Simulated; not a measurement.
**Strain response of TiNi**

Level of theory: DFT PBEsol, scalar-relativistic, plane waves, PAW. (420 eV cutoff, 18×18×18 k-mesh, Gaussian smearing of 0.10 eV, no spin polarisation)

The relaxed crystal:

```xyz
2
Lattice="2.9709 0.0000 0.0000 0.0000 2.9709 0.0000 0.0000 0.0000 2.9709" Properties=species:S:1:pos:R:3 pbc="T T T"
Ti    1.4854    1.4854    1.4854
Ni    0.0000    0.0000    0.0000
```

Deformation: biaxial strain in the a-b plane, with the length and tilt of c and the atoms relaxed, all within the symmetry that the strain leaves. Energies are extrapolated to zero smearing. On this cell's mesh the reference holds a stress of up to 0.13 GPa.

Question: Give the structure at -3.0 %.

Answer:
```xyz
2
Lattice="2.8817 0.0000 0.0000 0.0000 2.8817 0.0000 0.0000 0.0000 3.1259" Properties=species:S:1:pos:R:3 pbc="T T T"
Ti    1.4409    1.4409    1.5630
Ni    0.0000    0.0000    0.0000
```
Space group P4/mmm (123), 5.2 meV/atom over the relaxed crystal.

Wall times with 2 atoms in the input, where recorded: PBEsol single point, 4 s; PBEsol cell relaxation (6 runs), 67 s to 1.9 min each. They ran on one thread of Arm Neoverse V2. The times give a sense of scale, and aren't a controlled comparison. The hosts were shared, so the times are rough. The program was a development build.
